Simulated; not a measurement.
TiRu: computed properties

Level of theory: DFT PBE, scalar-relativistic, plane waves, PAW.

Plane waves to 420 eV, a k mesh through Γ of 14×14×14 on the computed 2-atom cell and Gaussian smearing (0.10 eV); no spin polarisation.

The structure is relaxed at this level of theory with its symmetry kept. Whether it is the stable form of this composition wasn't checked.

Space group Pm-3m (No. 221). a = 3.081 Å, b = 3.081 Å, c = 3.081 Å, α = 90.00°, β = 90.00°, γ = 90.00°
```json
{"atom": "Ti", "site": "1b", "symmetry": "m-3m", "x": "0.5000", "y": "0.5000", "z": "0.5000"}
{"atom": "Ru", "site": "1a", "symmetry": "m-3m", "x": "0.0000", "y": "0.0000", "z": "0.0000"}
```

```
Space group                                                       : Pm-3m (No. 221)
Volume per atom                                                   : 98.7 bohr³
Formation energy from the elements' standard states (uncorrected) : -0.750 eV/atom
Kohn–Sham band gap                                                : none (metal)
Density of states at the Fermi level                              : 0.51 states/eV per cell
Löwdin character within 0.5 eV of the Fermi level                 : Ti 3d 55 %, Ru 4d 26 %, unprojected 10 %
Bulk modulus                                                      : 215 GPa
Its pressure derivative                                           : 4.4
Bader charges (e)                                                 : Ti (1 in the cell) 1.33, Ru (1 in the cell) -1.33
```

Cost: 11 of the runs behind this (inputs of 2 atoms) took 2.3 to 22 s of wall time each (median 3.4 s), on 1 to 4 threads of Intel Xeon Platinum 8259CL (Skylake/Cascade Lake), where recorded. For example: PBE single point (8 runs), 2.3 to 17 s each on one thread; PBE cell relaxation, 22 s on one thread. This isn't a like-for-like benchmark. Some hosts were shared, and the program was a development build.
